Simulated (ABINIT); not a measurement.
# InAs (F-43m) in ABINIT: settings compared

Aim: see how the results for InAs move with the level of theory and the settings. Levels: PBE, LDA-Teter, BP86. Tasks: equation of state, band structure.

Program: ABINIT 10.8.3 (patched build). These are calculated values, not measurements. Logs are shortened: lines on timing, memory, paths and dates and some standing lists are left out, and cuts for length are marked. The log counts tension as positive stress, the text compression.

**What was measured.**

From a printed reference work, data compilation, for a bulk crystal of InAs at 4.2 K: band gap 0.418 eV (direct).

The results are compared with them further down.

## 1. The crystal as given

Symmetry: F-43m, No. 216, cubic system. The conventional cell has a = 6.036 Å, b = 6.036 Å, c = 6.036 Å, α = 90.00°, β = 90.00°, γ = 90.00°. Around In (site symmetry -43m) lie 4 As at 2.61 Å. Around As (site symmetry -43m) lie 4 In at 2.61 Å.

## 2. Equation of state, PBE

Contents of run.abi:

```
# Datasets: one volume each
ndtset 7
getwfk -1
scalecart1 3*0.9795861087
scalecart2 3*0.9864848297
scalecart3 3*0.9932883884
scalecart4 3*1.0000000000
scalecart5 3*1.0066227096
scalecart6 3*1.0131594038
scalecart7 3*1.0196128224

# Pseudopotentials
pp_dirpath "./"
pseudos "In.GGA_PBE-JTH_sp.xml, As.GGA_PBE-JTH_sp.xml"

# Structure
acell 3*1.0 Angstrom
rprim
     0.0000000000     3.0180000000     3.0180000000
     3.0180000000     0.0000000000     3.0180000000
     3.0180000000     3.0180000000     0.0000000000
ntypat 2
znucl 49 33
natom 2
typat 1 2
xred
     0.0000000000     0.0000000000     0.0000000000
     0.7500000000     0.7500000000     0.7500000000

# Plane-wave basis
ecut 408.170794 eV
pawecutdg 30.0

# k points
kptopt 1
ngkpt 8 8 8
nshiftk 1
shiftk 0.0 0.0 0.0

# Exchange and correlation
ixc 11

# Bands and occupations
nband 8
occopt 3
tsmear 0.00183747

# SCF cycle
nstep 100
tolvrs 1.0e-9

# Output
iomode 3
prtwf 1
prtden 0
prteig 0
prtebands 0
enunit 1
```

Potentials or basis: JTH PAW PBE v2.0 sp.

Started as:

```bash
$ abinit run.abi > log 2>&1
```

run.abo:

```text
.Version 10.8.3 of ABINIT
 DATASET    1 : space group F-4 3 m (#216); Bravais cF (face-center cubic)
================================================================================
 Values of the parameters that define the memory need for DATASET  1.
     intxc =       0    ionmov =       0      iscf =      17    lmnmax =      13
     lnmax =       5     mgfft =      30  mpssoang =       3    mqgrid =    3001
     natom =       2  nloc_mem =       2    nspden =       1   nspinor =       1
    nsppol =       1      nsym =      24    n1xccc =       1    ntypat =       2
    occopt =       3   xclevel =       2
       mpw =         982          nfft =       27000          nkpt =          29
 PAW method is used; the additional fine FFT grid is defined by:
   mgfftf=        40    nfftf =     64000
================================================================================
================================================================================
[... 71 lines left out ...]
 DATASET    7 : space group F-4 3 m (#216); Bravais cF (face-center cubic)
================================================================================
 Values of the parameters that define the memory need for DATASET  7.
     intxc =       0    ionmov =       0      iscf =      17    lmnmax =      13
     lnmax =       5     mgfft =      30  mpssoang =       3    mqgrid =    3001
     natom =       2  nloc_mem =       2    nspden =       1   nspinor =       1
    nsppol =       1      nsym =      24    n1xccc =       1    ntypat =       2
    occopt =       3   xclevel =       2
       mpw =        1101          nfft =       27000          nkpt =          29
 PAW method is used; the additional fine FFT grid is defined by:
   mgfftf=        45    nfftf =     91125
================================================================================
================================================================================

--------------------------------------------------------------------------------
------------- Echo of variables that govern the present computation ------------
--------------------------------------------------------------------------------
 -outvars: echo values of preprocessed input variables --------
            acell      1.8897261259E+00  1.8897261259E+00  1.8897261259E+00 Bohr
              amu      1.14820000E+02  7.49215900E+01
             ecut      1.50000000E+01 Hartree
           enunit           1
           getwfk          -1
              ixc          11
           jdtset        1    2    3    4    5    6    7
         kptrlatt        8    0    0      0    8    0      0    0    8
          kptrlen1     6.32070768E+01
          kptrlen2     6.36522117E+01
          kptrlen3     6.40912064E+01
          kptrlen4     6.45242682E+01
          kptrlen5     6.49515937E+01
          kptrlen6     6.53733691E+01
          kptrlen7     6.57897712E+01
            natom           2
            nband           8
           ndtset           7
            ngfft          30      30      30
          ngfftdg1         40      40      40
          ngfftdg2         40      40      40
          ngfftdg3         40      40      40
          ngfftdg4         40      40      40
          ngfftdg5         45      45      45
          ngfftdg6         45      45      45
          ngfftdg7         45      45      45
             nkpt          29
            nstep         100
             nsym          24
           ntypat           2
           occopt           3
        pawecutdg      3.00000000E+01 Hartree
         pawxcdev           0
           prtden           0
        prtebands           0
           prteig           0
            rprim1     0.0000000000E+00  2.9563908761E+00  2.9563908761E+00
                       2.9563908761E+00  0.0000000000E+00  2.9563908761E+00
                       2.9563908761E+00  2.9563908761E+00  0.0000000000E+00
            rprim2     0.0000000000E+00  2.9772112160E+00  2.9772112160E+00
                       2.9772112160E+00  0.0000000000E+00  2.9772112160E+00
                       2.9772112160E+00  2.9772112160E+00  0.0000000000E+00
            rprim3     0.0000000000E+00  2.9977443562E+00  2.9977443562E+00
                       2.9977443562E+00  0.0000000000E+00  2.9977443562E+00
                       2.9977443562E+00  2.9977443562E+00  0.0000000000E+00
            rprim4     0.0000000000E+00  3.0180000000E+00  3.0180000000E+00
                       3.0180000000E+00  0.0000000000E+00  3.0180000000E+00
                       3.0180000000E+00  3.0180000000E+00  0.0000000000E+00
            rprim5     0.0000000000E+00  3.0379873376E+00  3.0379873376E+00
                       3.0379873376E+00  0.0000000000E+00  3.0379873376E+00
                       3.0379873376E+00  3.0379873376E+00  0.0000000000E+00
            rprim6     0.0000000000E+00  3.0577150807E+00  3.0577150807E+00
                       3.0577150807E+00  0.0000000000E+00  3.0577150807E+00
                       3.0577150807E+00  3.0577150807E+00  0.0000000000E+00
            rprim7     0.0000000000E+00  3.0771914980E+00  3.0771914980E+00
                       3.0771914980E+00  0.0000000000E+00  3.0771914980E+00
                       3.0771914980E+00  3.0771914980E+00  0.0000000000E+00
          spgroup         216
           tolvrs      1.00000000E-09
           tsmear      1.83747000E-03 Hartree
            typat      1  2
           useylm           1
           xangst1     0.0000000000E+00  0.0000000000E+00  0.0000000000E+00
                       4.4345863141E+00  4.4345863141E+00  4.4345863141E+00
           xangst2     0.0000000000E+00  0.0000000000E+00  0.0000000000E+00
                       4.4658168241E+00  4.4658168241E+00  4.4658168241E+00
           xangst3     0.0000000000E+00  0.0000000000E+00  0.0000000000E+00
                       4.4966165343E+00  4.4966165343E+00  4.4966165343E+00
           xangst4     0.0000000000E+00  0.0000000000E+00  0.0000000000E+00
                       4.5270000000E+00  4.5270000000E+00  4.5270000000E+00
           xangst5     0.0000000000E+00  0.0000000000E+00  0.0000000000E+00
                       4.5569810064E+00  4.5569810064E+00  4.5569810064E+00
           xangst6     0.0000000000E+00  0.0000000000E+00  0.0000000000E+00
                       4.5865726210E+00  4.5865726210E+00  4.5865726210E+00
           xangst7     0.0000000000E+00  0.0000000000E+00  0.0000000000E+00
                       4.6157872470E+00  4.6157872470E+00  4.6157872470E+00
            xcart1     0.0000000000E+00  0.0000000000E+00  0.0000000000E+00
                       8.3801536153E+00  8.3801536153E+00  8.3801536153E+00
            xcart2     0.0000000000E+00  0.0000000000E+00  0.0000000000E+00
                       8.4391707259E+00  8.4391707259E+00  8.4391707259E+00
            xcart3     0.0000000000E+00  0.0000000000E+00  0.0000000000E+00
                       8.4973737430E+00  8.4973737430E+00  8.4973737430E+00
            xcart4     0.0000000000E+00  0.0000000000E+00  0.0000000000E+00
                       8.5547901720E+00  8.5547901720E+00  8.5547901720E+00
            xcart5     0.0000000000E+00  0.0000000000E+00  0.0000000000E+00
                       8.6114460630E+00  8.6114460630E+00  8.6114460630E+00
            xcart6     0.0000000000E+00  0.0000000000E+00  0.0000000000E+00
                       8.6673661103E+00  8.6673661103E+00  8.6673661103E+00
            xcart7     0.0000000000E+00  0.0000000000E+00  0.0000000000E+00
                       8.7225737523E+00  8.7225737523E+00  8.7225737523E+00
             xred      0.0000000000E+00  0.0000000000E+00  0.0000000000E+00
                       7.5000000000E-01  7.5000000000E-01  7.5000000000E-01
            znucl       49.00000   33.00000

================================================================================

 chkinp: Checking input parameters for consistency, jdtset=   1.

 chkinp: Checking input parameters for consistency, jdtset=   2.

 chkinp: Checking input parameters for consistency, jdtset=   3.

 chkinp: Checking input parameters for consistency, jdtset=   4.
[... 31 lines left out ...]
 getcut: wavevector=  0.0000  0.0000  0.0000  ngfft=  30  30  30
         ecut(hartree)=     15.000   => boxcut(ratio)=   2.18030

 Fine grid specifications (used for densities):

 getcut: wavevector=  0.0000  0.0000  0.0000  ngfft=  40  40  40
         ecut(hartree)=     30.000   => boxcut(ratio)=   2.05333

--- Pseudopotential description ------------------------------------------------
- pspini: atom type   1  psp file is ./In.GGA_PBE-JTH_sp.xml
 Pseudopotential format is: paw10
 basis_size (lnmax)=  5 (lmn_size= 13), orbitals=   0   0   1   1   2
 Spheres core radius: rc_sph= 2.90115454
 Shapefunction is SIN type: shapef(r)=[sin(pi*r/rshp)/(pi*r/rshp)]**2
 Radius for shape functions =  2.20905649
 Compensation charge density is not taken into account in XC energy/potential

- pspini: atom type   2  psp file is ./As.GGA_PBE-JTH_sp.xml
 Pseudopotential format is: paw10
 basis_size (lnmax)=  4 (lmn_size=  8), orbitals=   0   0   1   1
 Spheres core radius: rc_sph= 2.10391912
 Shapefunction is BESSEL type: shapef(r,l)=aa(1,l)*jl(q(1,l)*r)+aa(2,l)*jl(q(2,l)*r)
 Radius for shape functions =  1.80731519
 Compensation charge density is not taken into account in XC energy/potential

   5.19400645E+02                                ecore*ucvol(ha*bohr**3)
--------------------------------------------------------------------------------

[... 7 lines left out ...]

     iter   Etot(hartree)      deltaE(h)  residm     nres2
 ETOT  1  -8.4770704825175    -8.477E+00 3.798E-02 1.324E+00
 ETOT  2  -8.5046356055435    -2.757E-02 2.754E-03 1.728E-01
 ETOT  3  -8.5037420503327     8.936E-04 7.029E-05 1.283E-02
 ETOT  4  -8.5038532758019    -1.112E-04 1.644E-04 1.235E-03
 ETOT  5  -8.5038782481460    -2.497E-05 2.803E-06 1.635E-04
 ETOT  6  -8.5038809872982    -2.739E-06 8.761E-06 2.937E-05
 ETOT  7  -8.5038819704007    -9.831E-07 8.604E-07 6.517E-07
 ETOT  8  -8.5038819853818    -1.498E-08 4.553E-06 1.813E-08
 ETOT  9  -8.5038819853280     5.377E-11 4.561E-07 2.857E-09
 ETOT 10  -8.5038819854608    -1.328E-10 2.353E-06 6.615E-10
[... 1184 lines left out ...]
 Cartesian components of stress tensor (hartree/bohr^3)
  sigma(1 1)= -5.72286465E-05  sigma(3 2)=  0.00000000E+00
  sigma(2 2)= -5.72286465E-05  sigma(3 1)=  0.00000000E+00
  sigma(3 3)= -5.72286465E-05  sigma(2 1)=  0.00000000E+00

-Cartesian components of stress tensor (GPa)         [Pressure=  1.6837E+00 GPa]
- sigma(1 1)= -1.68372491E+00  sigma(3 2)=  0.00000000E+00
- sigma(2 2)= -1.68372491E+00  sigma(3 1)=  0.00000000E+00
- sigma(3 3)= -1.68372491E+00  sigma(2 1)=  0.00000000E+00

== END DATASET(S) ==============================================================
================================================================================

 -outvars: echo values of variables after computation  --------
            acell      1.8897261259E+00  1.8897261259E+00  1.8897261259E+00 Bohr
           etotal1    -8.5038819855E+00
           etotal2    -8.5063697076E+00
           etotal3    -8.5084107725E+00
           etotal4    -8.5100158026E+00
           etotal5    -8.5112446446E+00
           etotal6    -8.5121401670E+00
           etotal7    -8.5127224613E+00
            fcart1     1.8073808758E-29 -6.0246029192E-30 -6.0246029192E-30
                      -1.8073808758E-29  6.0246029192E-30  6.0246029192E-30
            fcart2    -0.0000000000E+00 -0.0000000000E+00 -0.0000000000E+00
                      -0.0000000000E+00 -0.0000000000E+00 -0.0000000000E+00
            fcart3     2.3765977329E-29  1.1882988665E-29 -4.7531954659E-29
                      -2.3765977329E-29 -1.1882988665E-29  4.7531954659E-29
            fcart4    -0.0000000000E+00 -0.0000000000E+00 -0.0000000000E+00
                      -0.0000000000E+00 -0.0000000000E+00 -0.0000000000E+00
            fcart5    -0.0000000000E+00 -0.0000000000E+00 -0.0000000000E+00
                      -0.0000000000E+00 -0.0000000000E+00 -0.0000000000E+00
            fcart6     3.4949785639E-29 -1.1649928546E-29 -1.1649928546E-29
                      -3.4949785639E-29  1.1649928546E-29  1.1649928546E-29
            fcart7     1.0418573561E-28  5.7880964229E-29 -2.1994766407E-28
                      -1.0418573561E-28 -5.7880964229E-29  2.1994766407E-28
            rprim1     0.0000000000E+00  2.9563908761E+00  2.9563908761E+00
[... 30 lines left out ...]
           strten6    -9.6427979278E-05 -9.6427979278E-05 -9.6427979278E-05
                       0.0000000000E+00  0.0000000000E+00  0.0000000000E+00
           strten7    -5.7228646524E-05 -5.7228646524E-05 -5.7228646524E-05
                       0.0000000000E+00  0.0000000000E+00  0.0000000000E+00
           xangst1     0.0000000000E+00  0.0000000000E+00  0.0000000000E+00
                       4.4345863141E+00  4.4345863141E+00  4.4345863141E+00
           xangst2     0.0000000000E+00  0.0000000000E+00  0.0000000000E+00
                       4.4658168241E+00  4.4658168241E+00  4.4658168241E+00
           xangst3     0.0000000000E+00  0.0000000000E+00  0.0000000000E+00
                       4.4966165343E+00  4.4966165343E+00  4.4966165343E+00
           xangst4     0.0000000000E+00  0.0000000000E+00  0.0000000000E+00
                       4.5270000000E+00  4.5270000000E+00  4.5270000000E+00
           xangst5     0.0000000000E+00  0.0000000000E+00  0.0000000000E+00
                       4.5569810064E+00  4.5569810064E+00  4.5569810064E+00
           xangst6     0.0000000000E+00  0.0000000000E+00  0.0000000000E+00
                       4.5865726210E+00  4.5865726210E+00  4.5865726210E+00
           xangst7     0.0000000000E+00  0.0000000000E+00  0.0000000000E+00
                       4.6157872470E+00  4.6157872470E+00  4.6157872470E+00
             xred      0.0000000000E+00  0.0000000000E+00  0.0000000000E+00
                       7.5000000000E-01  7.5000000000E-01  7.5000000000E-01
 Calculation completed.
```

Wall time 44 s (1 thread of Arm Neoverse V2, shared host); peak memory 0.14 GiB.

What came out:

| Quantity | Value |
| --- | --- |
| Equilibrium volume | 30.08 Å³/atom (rough: see the caveat) |
| Bulk modulus | 51 GPa (rough) |

Energy against volume, from the lowest point:
| volume (Å³/atom) | energy (meV/atom) |
| --- | --- |
| 25.840 | 120.28 |
| 26.389 | 86.43 |
| 26.939 | 58.66 |
| 27.489 | 36.83 |
| 28.039 | 20.11 |
| 28.588 | 7.92 |
| 29.138 | 0.00 |

Caveat: the cutoff is too short for stress, so the log's stress isn't used; pressures at fixed basis lie under the slope of the energies; the minimum lies near or beyond the end of the volumes run; this set keeps more shells in the core, which shifts pressures and gaps; the atomic spheres overlap.

## 3. Band structure, LDA-Teter

Contents of run.abi:

```
ndtset 2

pp_dirpath "./"
pseudos "In.LDA_PW-JTH_sp.xml, As.LDA_PW-JTH_sp.xml"

acell 3*1.0
rprim
     0.0000000000     5.7031934441     5.7031934441
     5.7031934441     0.0000000000     5.7031934441
     5.7031934441     5.7031934441     0.0000000000
ntypat 2
znucl 49 33
natom 2
typat 1 2
xcart
     0.0000000000     0.0000000000     0.0000000000
     8.5547901662     8.5547901662     8.5547901662

ecut 15.0
pawecutdg 30.0

ixc 1

occopt 3
tsmear 0.00183747

nstep 100

iomode 3
prtwf 0
prteig 0
prtebands 0
enunit 1
prtden1 1

kptopt1 1
ngkpt1 8 8 8
nshiftk1 1
shiftk1 0.0 0.0 0.0
nband1 8
tolvrs1 1.0e-9

iscf2 -2
getden2 1
nband2 12
nbdbuf2 2
tolwfr2 1.0e-12
kptopt2 -9
ndivsm2 6
prteig2 1
prtvol2 -3
kptbounds2
     0.0000000000     0.0000000000     0.0000000000
     0.5000000000     0.0000000000     0.5000000000
     0.5000000000     0.2500000000     0.7500000000
     0.3750000000     0.3750000000     0.7500000000
     0.0000000000     0.0000000000     0.0000000000
     0.5000000000     0.5000000000     0.5000000000
     0.6250000000     0.2500000000     0.6250000000
     0.5000000000     0.2500000000     0.7500000000
     0.5000000000     0.5000000000     0.5000000000
     0.3750000000     0.3750000000     0.7500000000
```

Potentials or basis: JTH PAW LDA v2.0 sp.

Started as:

```bash
$ abinit run.abi > log 2>&1
```

Wall time 21 s (1 thread of Arm Neoverse V2, shared host); peak memory 0.11 GiB.

Results (log left out):

```
Free energy            : -235.6066 eV
Pressure               : 1.1 GPa
Band gap on the k mesh : none (metal or under the smearing width)
```

Levels at the corners of the path, in eV from the Fermi level:
| point | band 1 | band 2 | band 3 | band 4 | band 5 | band 6 | band 7 | band 8 | band 9 |
| --- | --- | --- | --- | --- | --- | --- | --- | --- | --- |
| Γ | -12.01 | -0.38 | -0.05 | -0.05 | -0.05 | 3.84 | 3.84 | 3.84 | 7.33 |
| X | -10.21 | -5.99 | -2.40 | -2.40 | 1.38 | 1.92 | 9.11 | 9.18 | 9.18 |
| W | -10.18 | -5.83 | -3.08 | -2.97 | 4.17 | 4.21 | 4.91 | 5.99 | 9.63 |
| K | -10.24 | -5.84 | -3.39 | -2.02 | 1.97 | 4.21 | 7.23 | 7.41 | 7.66 |
| Γ | -12.01 | -0.38 | -0.05 | -0.05 | -0.05 | 3.84 | 3.84 | 3.84 | 7.33 |
| L | -10.73 | -5.90 | -1.05 | -1.05 | 0.79 | 4.62 | 4.62 | 6.75 | 8.94 |
| U | -10.24 | -5.84 | -3.39 | -2.02 | 1.97 | 4.21 | 7.23 | 7.41 | 7.66 |
| W | -10.18 | -5.83 | -3.08 | -2.97 | 4.17 | 4.21 | 4.91 | 5.99 | 9.63 |
| L | -10.73 | -5.90 | -1.05 | -1.05 | 0.79 | 4.62 | 4.62 | 6.75 | 8.94 |
| K | -10.24 | -5.84 | -3.39 | -2.02 | 1.97 | 4.21 | 7.23 | 7.41 | 7.66 |

Caveat: spin-orbit coupling is left out, which moves the levels of the heavy elements; this set keeps more shells in the core, which shifts pressures and gaps; this crystal is a semiconductor, whose small gap the functional closes, so the metal is an error of the method; the atomic spheres overlap.

[end of part 1 of 2]
